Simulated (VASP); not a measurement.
Write the native input for VASP 6.6.1 that does the following.

```
Task                   : single point
Functional             : PBE
Potentials or basis    : VASP PAW PBE potentials, release 64 (Co, S)
Cutoff                 : 520 eV
k mesh                 : 7 × 7 × 6
Occupations            : fermi-dirac, width 0.05 eV
Spin                   : collinear spin, ferromagnetic start
Starting moments       : [2.0, 2.0, 0.0, 0.0] μB
Further INCAR settings : ALGO = Normal; EDIFF = 1e-07; NBANDS = 27
```

The structure of CoS lies in POSCAR:

```
CoS
1.0
    3.6233752500      0.0000000000      0.0000000000
    0.0000000000      3.6233752500      0.0000000000
    0.0000000000      0.0000000000      5.0128859400
Co S
2 2
Direct
    0.5000000000      0.5000000000      0.0000000000
    0.0000000000      0.0000000000      0.0000000000
    0.0000000000      0.5000000000      0.2349051000
    0.5000000000      0.0000000000      0.7650949000
```

Measurements of this composition are mostly on another form, of space group No. 194.

The input as run:

INCAR

```
PREC = Accurate ; ENCUT = 520
EDIFF = 1E-7 ; ISMEAR = -1
SIGMA = 0.05 ; LREAL = F
LASPH = T ; NELM = 100
ALGO = Normal ; ISIF = 2
LWAVE = F ; LCHARG = T
ISPIN = 2 ; MAGMOM = 2 2 0 0
LORBIT = 11 ; LMAXMIX = 4
GGA = PE ; LELF = T
LVHAR = T ; NBANDS = 27
```

KPOINTS

```
Automatic mesh
0
Gamma
  7 7 6
```

Potentials or basis: VASP PAW PBE potentials, release 64 (Co, S).

Launch:

```console
$ cat potpaw_PBE.64/Co/POTCAR potpaw_PBE.64/S/POTCAR > POTCAR
$ mpirun -np 1 vasp_std > vasp.out
```

It gave:

```json
{"Pressure": "2.9 GPa", "Largest force": "0.400 eV/Å", "Band gap on the k mesh": "none (metal or under the smearing width)", "Net moment": "0.95 μB per cell", "Site moments": "Co +0.45; S +0.02 μB", "Valence electrons inside the program's atomic spheres": "Co 8.55; S 3.67"}
```

It took 89 s on 1 thread of Intel(R) Xeon(R) Platinum 8559C (Emerald Rapids) (shared host), peak memory 0.25 GiB.
